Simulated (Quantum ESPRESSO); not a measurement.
The system is GaHO2.

```
CELL_PARAMETERS angstrom
2.96465 0.00000 0.00000
0.00000 4.33356 0.00000
0.00000 0.00000 4.90007
ATOMIC_POSITIONS crystal
Ga 0.99554 0.78101 0.99985
Ga 0.49285 0.21759 0.50054
O 0.49481 0.99270 0.84539
O 0.00348 0.98745 0.34984
O 0.50970 0.49160 0.14218
O 0.02120 0.50357 0.62424
H 0.00631 0.69654 0.52452
H 0.49439 0.30496 0.01786
```

The cell comes from a database or a generator and needn't be the stable form of this composition.

The cell isn't the ideal one: atoms moved at random, drawn with an rms of 0.05 Å.

A run of Quantum ESPRESSO 7.5 on this cell left the log below. Logs are shortened: lines on timing, memory, paths and dates and some standing lists are left out, and cuts for length are marked.

```text
This program is part of the open-source Quantum ESPRESSO suite
     for quantum simulation of materials; please cite
         "P. Giannozzi et al., J. Phys.:Condens. Matter 21 395502 (2009);
         "P. Giannozzi et al., J. Phys.:Condens. Matter 29 465901 (2017);
         "P. Giannozzi et al., J. Chem. Phys. 152 154105 (2020);
     in publications or presentations arising from this work. More details at

     file Ga.pbe-dn-kjpaw_psl.1.0.0.UPF: wavefunction(s)  4S renormalized
     file O.pbe-n-kjpaw_psl.0.1.UPF: wavefunction(s)  2P renormalized

     K-points division:     npool     =       2
     Subspace diagonalization in iterative solution of the eigenvalue problem:
     a serial algorithm will be used

     G-vector sticks info
     --------------------
     sticks:   dense  smooth     PW     G-vecs:    dense   smooth      PW
     Sum        2051    1015    295                95007    33595    5333

     Using Slab Decomposition

     bravais-lattice index     =            0
     lattice parameter (alat)  =       5.6024  a.u.
     unit-cell volume          =     424.8319 (a.u.)^3
     number of atoms/cell      =            8
     number of atomic types    =            3
     number of electrons       =        52.00
     number of Kohn-Sham states=           36
     kinetic-energy cutoff     =      70.0000  Ry
     charge density cutoff     =     560.0000  Ry
     scf convergence threshold =      1.6E-09
     mixing beta               =       0.5000
     number of iterations used =            8  plain     mixing
     Exchange-correlation= PBE
                           (   1   4   3   4   0   0   0)

     celldm(1)=   5.602382  celldm(2)=   0.000000  celldm(3)=   0.000000
     celldm(4)=   0.000000  celldm(5)=   0.000000  celldm(6)=   0.000000

     crystal axes: (cart. coord. in units of alat)
               a(1) = (   1.000000   0.000000   0.000000 )
               a(2) = (   0.000000   1.461741   0.000000 )
               a(3) = (   0.000000   0.000000   1.652831 )

     reciprocal axes: (cart. coord. in units 2 pi/alat)
               b(1) = (  1.000000  0.000000  0.000000 )
[... 41 lines left out ...]
     H                 1.00     1.00800     H ( 1.00)

     No symmetry found

   Cartesian axes

     site n.     atom                  positions (alat units)
         1        Ga     tau(   1) = (  -0.0044630   1.1416330  -0.0002413  )
         2        Ga     tau(   2) = (   0.4928490   0.3180588   0.8273112  )
         3        O      tau(   3) = (   0.4948100  -0.0106766   1.3972799  )
         4        O      tau(   4) = (   0.0034850   1.4434037   0.5782263  )
         5        O      tau(   5) = (   0.5097010   0.7185905   0.2350061  )
         6        O      tau(   6) = (   0.0211980   0.7360876   1.0317696  )
         7        H      tau(   7) = (   0.0063110   1.0181583   0.8669411  )
         8        H      tau(   8) = (   0.4943870   0.4457697   0.0295229  )

     number of k points=   164  Fermi-Dirac smearing, width (Ry)=  0.0037

     Number of k-points >= 100: set verbosity='high' to print them.

     Dense  grid:    95007 G-vectors     FFT dimensions: (  45,  64,  72)

     Smooth grid:    33595 G-vectors     FFT dimensions: (  30,  45,  50)

     Initial potential from superposition of free atoms

     starting charge      51.9941, renormalised to      52.0000
     Starting wfcs are   36 randomized atomic wfcs
     Checking if some PAW data can be deallocated...

     Self-consistent Calculation

     iteration #  1     ecut=    70.00 Ry     beta= 0.50
     Davidson diagonalization with overlap
     ethr =  1.00E-02,  avg # of iterations =  4.5

     total energy              =    -724.39537044 Ry
     estimated scf accuracy    <       1.48349539 Ry
[... 108 lines left out ...]
     iteration # 16     ecut=    70.00 Ry     beta= 0.50
     Davidson diagonalization with overlap
     ethr =  2.50E-09,  avg # of iterations =  5.1

     End of self-consistent calculation

     Number of k-points >= 100: set verbosity='high' to print the bands.

     the Fermi energy is     9.9514 ev

!    total energy              =    -725.15335833 Ry
     estimated scf accuracy    <          7.2E-10 Ry
     smearing contrib. (-TS)   =      -0.00000000 Ry
     internal energy E=F+TS    =    -725.15335833 Ry

     The total energy is F=E-TS. E is the sum of the following terms:
     one-electron contribution =    -207.43842964 Ry
     hartree contribution      =     155.11329091 Ry
     xc contribution           =    -108.68099595 Ry
     ewald contribution        =    -301.61812466 Ry
     one-center paw contrib.   =    -262.52909898 Ry

     convergence has been achieved in  16 iterations

     Forces acting on atoms (cartesian axes, Ry/au):

     atom    1 type  1   force =     0.00423640   -0.03360339    0.01521261
     atom    2 type  1   force =     0.02413045    0.01583750   -0.01340596
     atom    3 type  2   force =     0.00465284    0.03123600   -0.00810214
     atom    4 type  2   force =    -0.01376012    0.00448555   -0.00697902
     atom    5 type  2   force =    -0.00712627    0.00180597   -0.01102177
     atom    6 type  2   force =    -0.01915528   -0.07399260    0.08320799
     atom    7 type  3   force =     0.00188820    0.05306088   -0.05616585
     atom    8 type  3   force =     0.00513377    0.00117009   -0.00274587

     Total force =     0.150540     Total SCF correction =     0.000033

     Computing stress (Cartesian axis) and pressure

          total   stress  (Ry/bohr**3)                   (kbar)     P=      109.19
   0.00060200   0.00000070   0.00003301           88.56        0.10        4.86
   0.00000070   0.00086276  -0.00018933            0.10      126.92      -27.85
   0.00003301  -0.00018933   0.00076206            4.86      -27.85      112.10

=------------------------------------------------------------------------------=
   JOB DONE.
=------------------------------------------------------------------------------=
```

Problem. What input gives this log?

Solution. Single point with PBE, no spin polarisation. The files as run (others can give the same):

pw.in
```
&CONTROL
  calculation = 'scf'
  prefix = 'pwscf'
  outdir = './tmp'
  pseudo_dir = './pseudo'
  tprnfor = .true.
  tstress = .true.
  disk_io = 'nowf'
/
&SYSTEM
  ibrav = 0
  nat = 8
  ntyp = 3
  ecutwfc = 70
  ecutrho = 560
  nbnd = 36
  occupations = 'smearing'
  smearing = 'fd'
  degauss = 0.00367493
/
&ELECTRONS
  conv_thr = 1.6d-09
  electron_maxstep = 120
  mixing_beta = 0.5
/
ATOMIC_SPECIES
Ga    69.7230 Ga.pbe-dn-kjpaw_psl.1.0.0.UPF
O     15.9990 O.pbe-n-kjpaw_psl.0.1.UPF
H      1.0080 H.pbe-rrkjus_psl.1.0.0.UPF
CELL_PARAMETERS angstrom
   2.9646530700    0.0000000000    0.0000000000
   0.0000000000    4.3335555800    0.0000000000
   0.0000000000    0.0000000000    4.9000694500
ATOMIC_POSITIONS crystal
Ga    -0.0044630000    0.7810090000   -0.0001460000
Ga     0.4928490000    0.2175890000    0.5005420000
O      0.4948100000   -0.0073040000    0.8453860000
O      0.0034850000    0.9874550000    0.3498400000
O      0.5097010000    0.4915990000    0.1421840000
O      0.0211980000    0.5035690000    0.6242440000
H      0.0063110000    0.6965380000    0.5245190000
H      0.4943870000    0.3049580000    0.0178620000
K_POINTS automatic
9 6 6 0 0 0
```

Potentials or basis: SSSP 1.3 efficiency PBE.
Command:
```console
$ OMP_NUM_THREADS=1 mpirun -n 2 pw.x -nk 2 -in pw.in > pw.out
```

The PBE single point behind this (8 atoms in its input) took 3.3 min of wall time on 2 MPI ranks of Intel Xeon 6975P-C (Granite Rapids). The host was shared with other jobs, which can slow a run.
